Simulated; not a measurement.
A plane-wave DFT run (scalar-relativistic PAW potentials unless the input names others): input and command.

```yaml
crystal:
  lattice:
    - [6.6450485288, 0.0, 0.0]
    - [-1.6612621322, 5.0957603588, 0.0]
    - [0.0, 0.0, 26.7345065664]
  atoms:
    - { symbol: P, position: [0.4468098297, 0.7872393188, 0.3179411589] }
    - { symbol: P, position: [0.9468098297, 0.7872393188, 0.3179411589] }
    - { symbol: P, position: [0.1968098297, 0.7872393188, 0.3734579114] }
    - { symbol: P, position: [0.6968098297, 0.7872393188, 0.3734579114] }
    - { symbol: P, position: [0.3031901703, 0.2127606812, 0.395871574] }
    - { symbol: P, position: [0.8031901703, 0.2127606812, 0.395871574] }
    - { symbol: P, position: [0.0531901703, 0.2127606812, 0.4513883265] }
    - { symbol: P, position: [0.5531901703, 0.2127606812, 0.4513883265] }
    - { symbol: P, position: [0.4437765248, 0.7826856913, 0.4670437933] }
    - { symbol: P, position: [0.9487257077, 0.782962435, 0.4670560926] }
    - { symbol: P, position: [0.1902274535, 0.7572655987, 0.523197496] }
    - { symbol: P, position: [0.677730727, 0.7093641544, 0.5211864829] }
    - { symbol: P, position: [0.2986664445, 0.1933517672, 0.5412080666] }
    - { symbol: P, position: [0.7743969455, 0.0910389022, 0.5609402257] }
    - { symbol: P, position: [0.0771422123, 0.1806512471, 0.6060853061] }
    - { symbol: P, position: [0.5155303705, 0.1812879919, 0.6057261497] }
    - { symbol: S, position: [0.2278728331, 0.9016393645, 0.6403842999] }
basis:
  ecutwfc: 420
  ecutrho_ratio: 1
kpoints:
  mp_grid: { grid: [5, 6, 1] }
hamiltonian:
  xc: pbe
  dispersion: d3bj
scf:
  occupations: { method: gaussian, width: 0.1 }
  max_iter: 50
output:
  forces: true
  eigenvalues: true
efield:
  axis: 3
  dipole_correction: true
  ramp_width: 0.04
```

```bash
dft run input.yaml --threads 2 --pin off --max-ram 5120MiB --backend cpu --events-out ev --progress --plain --runs-dir out
```

Abridged log:
```
Pseudopotentials: kind: paw
Pseudopotential: P, paw, valence charge 5, recommended cutoff 420 eV (normal)
Pseudopotential: S, paw, valence charge 6, recommended cutoff 420 eV (normal)
Functional definition: PBE
Crystal: 17 atoms, lattice volume = 905.272 Å³
Basis set: ecut = 420 eV, 17635 PW (Γ), exchange–correlation on 72×60×288 points (8 copies of the dense FFT grid, shifted against one another)
Bands: 60, of which v1, the nominal top of the filled ones, is band 43 counted from 1 (42 counted from 0)
Symmetry: 1 space group operations
Space group: P1 (ITA 1), of the structure as read, at distance tolerance 9.7e-5 Å
k-points: 16 of 30 (time reversal used)
Initial density: superposition of atomic densities (neutral atoms: chi_scale 0, normalization atom), corrected by the library's trained network
Initial wavefunctions: pseudopotential atomic-orbital guess
Functional: x = pbe(κ = 0.804, μ = 0.21951497), c = pbe(β = 0.06672455)
SCF iter   1: F=—  HF=-12995.003359 eV  |F-HF|=—  |Δ(HF+E_count)|=         —  Δρ=3.05e-3  dr2=1.61e-1  ethr=1.77e-3  p=0.087 e·Å  D=1.74e-2 V/Å  ΔV_dip=-0.46 eV  dr2_dipole=1.33e-2  V_vac-E_F(+/−)=5.14/5.61 eV  ⟨swp⟩=10.6  Hψ=6143  notcnv=0  defer=9
efield: sawtooth ramp at fractional position 0.9592 (placed from the atoms, in the widest stretch of the axis that holds none; the zero of the levels goes with the place), width 0.0400; the density the first Hamiltonian is built on has a dipole p = 0.087 e·Å; the dipole correction subtracts the counter field D = 1.74e-2 V/Å, which shifts the + side's vacuum level by -0.46 eV against the − side's; the planar-averaged density in the ramp window peaks in size at 5.1e-5 e/Å³
SCF iter   2: F=—  HF=-12994.995201 eV  |F-HF|=—  |Δ(HF+E_count)|=   8.16e-3  Δρ=2.05e-3  dr2=1.18e-1  ethr=1.88e-4  p=0.054 e·Å  D=1.08e-2 V/Å  ΔV_dip=-0.29 eV  dr2_dipole=1.77e-2  V_vac-E_F(+/−)=4.91/5.19 eV  ⟨swp⟩=2.1  Hψ=1844  notcnv=0  defer=156
SCF iter   3: F=—  HF=-12994.973105 eV  |F-HF|=—  |Δ(HF+E_count)|=   2.21e-2  Δρ=5.71e-4  dr2=1.07e-2  ethr=1.37e-4  p=0.080 e·Å  D=1.59e-2 V/Å  ΔV_dip=-0.43 eV  dr2_dipole=1.97e-3  V_vac-E_F(+/−)=4.87/5.29 eV  ⟨swp⟩=2.1  Hψ=1326  notcnv=0  defer=156
SCF iter   4: F=—  HF=-12994.971759 eV  |F-HF|=—  |Δ(HF+E_count)|=   1.35e-3  Δρ=2.74e-4  dr2=3.31e-3  ethr=1.25e-5  p=0.063 e·Å  D=1.26e-2 V/Å  ΔV_dip=-0.34 eV  dr2_dipole=1.77e-4  V_vac-E_F(+/−)=4.93/5.27 eV  ⟨swp⟩=2.9  Hψ=1557  notcnv=0  defer=156
SCF iter   5: F=—  HF=-12994.971348 eV  |F-HF|=—  |Δ(HF+E_count)|=   4.10e-4  Δρ=9.92e-5  dr2=2.40e-4  ethr=3.85e-6  p=0.068 e·Å  D=1.35e-2 V/Å  ΔV_dip=-0.36 eV  dr2_dipole=1.34e-5  V_vac-E_F(+/−)=4.90/5.26 eV  ⟨swp⟩=2.1  Hψ=1111  notcnv=0  defer=156
SCF iter   6: F=—  HF=-12994.971349 eV  |F-HF|=—  |Δ(HF+E_count)|=   4.33e-7  Δρ=5.11e-5  dr2=6.65e-5  ethr=2.79e-7  p=0.066 e·Å  D=1.31e-2 V/Å  ΔV_dip=-0.35 eV  dr2_dipole=7.71e-6  V_vac-E_F(+/−)=4.90/5.25 eV  ⟨swp⟩=2.2  Hψ=1468  notcnv=0  defer=156
SCF iter   7: F=—  HF=-12994.971280 eV  |F-HF|=—  |Δ(HF+E_count)|=   6.82e-5  Δρ=2.70e-5  dr2=1.10e-5  ethr=7.74e-8  p=0.065 e·Å  D=1.31e-2 V/Å  ΔV_dip=-0.35 eV  dr2_dipole=3.18e-7  V_vac-E_F(+/−)=4.90/5.25 eV  ⟨swp⟩=2.0  Hψ=1655  notcnv=0  defer=35
SCF iter   8: F=—  HF=-12994.971286 eV  |F-HF|=—  |Δ(HF+E_count)|=   5.30e-6  Δρ=1.17e-5  dr2=2.67e-6  ethr=1.28e-8  p=0.065 e·Å  D=1.30e-2 V/Å  ΔV_dip=-0.35 eV  dr2_dipole=2.76e-7  V_vac-E_F(+/−)=4.90/5.24 eV  ⟨swp⟩=2.9  Hψ=1871  notcnv=0  defer=35
SCF iter   9: F=—  HF=-12994.971286 eV  |F-HF|=—  |Δ(HF+E_count)|=   8.46e-7  Δρ=4.60e-6  dr2=5.17e-7  ethr=3.10e-9  p=0.065 e·Å  D=1.30e-2 V/Å  ΔV_dip=-0.35 eV  dr2_dipole=6.83e-8  V_vac-E_F(+/−)=4.90/5.24 eV  ⟨swp⟩=2.5  Hψ=1458  notcnv=0  defer=35
SCF iter  10: F=—  HF=-12994.971286 eV  |F-HF|=—  |Δ(HF+E_count)|=   2.25e-8  Δρ=2.00e-6  dr2=1.17e-7  ethr=6.01e-10  p=0.065 e·Å  D=1.30e-2 V/Å  ΔV_dip=-0.35 eV  dr2_dipole=1.98e-8  V_vac-E_F(+/−)=4.90/5.24 eV  ⟨swp⟩=2.6  Hψ=1407  notcnv=0  defer=35
SCF iter  11: F=-12994.971286 eV  HF=-12994.971286 eV  |F-HF|=2.12e-8  |Δ(HF+E_count)|=   3.84e-9  Δρ=1.02e-6  dr2=2.80e-8  ethr=1.16e-10  p=0.065 e·Å  D=1.30e-2 V/Å  ΔV_dip=-0.35 eV  dr2_dipole=4.53e-9  V_vac-E_F(+/−)=4.90/5.24 eV  ⟨swp⟩=16.3  Hψ=5659  notcnv=0
SCF 1 converged in 11 iterations: F = -12994.971286 eV  dr2 = 2.80e-8
SCF converged after 11 iterations
Free energy (F): -12994.971286 eV
Harris-Foulkes:  -12994.971286 eV  (|F-HF|=2.12e-8)
Internal energy: -12994.949503 eV  (E = F + TS)
E sigma→0 (E₀):  -12994.960395 eV
Entropy (-TS):   -0.021783 eV (-1.281 meV/atom)
Fermi energy:    -0.659136 eV
Dipole field:    D = 0.013016 V/Å  (p = 0.065115 e·Å, saw-weighted, corrected)
Work function:   Φ+ = 4.8969 eV   Φ− = 5.2444 eV
Levels:          The Fermi level and band energies are counted from a zero that moves with the ramp; work functions are not
Vacuum region:   at the solve's end the planar-averaged density reaches 6.23e-5 e/Å³ inside the ramp window [0.9218, 0.0366] (bound 1e-5 e/Å³), and -5.89e-5 e/Å³ on another of its planes
  E_disp       = -4.973158  (pairwise vdW)
--- Forces (eV/Å), atoms counted from 1 ---
  atom   1  P     -0.03627543    -0.04554790     1.18630138
  atom   2  P      0.03298089    -0.05632836     1.21110187
  atom   3  P     -0.01947268     0.20435517    -1.13782725
  atom   4  P      0.02540260     0.22148648    -1.21717501
  atom   5  P     -0.02492640     0.04084766    -0.07323640
  atom   6  P      0.03043917    -0.01504360    -0.27639611
  atom   7  P     -0.20858267    -0.08365769     0.16325597
  atom   8  P      0.20207799    -0.25413669     0.16151286
  atom   9  P     -0.01488661     0.02244125    -0.01075964
  atom  10  P      0.01620228    -0.00228995     0.00210934
  atom  11  P     -0.00177707    -0.00295664    -0.02498265
  atom  12  P      0.00629363    -0.02916977    -0.02244381
  atom  13  P     -0.00510260     0.01107749    -0.00045625
  atom  14  P      0.00319330    -0.00594809    -0.02560505
  atom  15  P      0.01900012    -0.02450868     0.01681724
  atom  16  P     -0.01926081    -0.00464387     0.01651371
  atom  17  S     -0.00522456     0.02391774     0.03100245
```

Q: What should be changed?

A: The fault is a density cutoff too low for products of the waves, which reach up to 4 times the waves' cutoff (basis.ecutrho_ratio: not typed → 1, the first being the value of the sound run). Setting it back cures it. The log, from which this was withheld above, says: «Warning: basis.ecutrho_ratio = 1 (ecutrho = 420 eV) is below the records' recommended 1680 eV» «WARN: efield: at this solve's end the planar-averaged density reaches 6.23e-5 e/Å³ inside the ramp window [0.9218, 0.0366] (bound 1e-5 e/Å³), and -5.89e-5 e/Å³ on another of its planes; the window's nearer edge stands 7.52 Å from this solve's nearest atom along the axis. Its work functions, free energy, forces, stress, dipole, levels and responses can be off …» «settings of this run that can trade accuracy for cost: basis.ecutrho_ratio < 4. Do not mix this run's numbers with those of runs without the same settings; the input reference describes each key» The run converged all the same, with an energy at zero smearing 9.53 meV/atom below the reference's, largest force 1.237 eV/Å, no gap on the mesh, so convergence alone doesn't show that an input is right. A reference run on usual settings, whose relaxation ended at this geometry, converged, and the end of its own relaxation has largest force 1.234 eV/Å (on an atom or along a direction that it held fixed), no gap on the mesh.

Time: 14 s on 2 threads of AMD EPYC 9R45 96-Core Processor (Zen 5), with other jobs on the host, peak memory 1.3 GiB.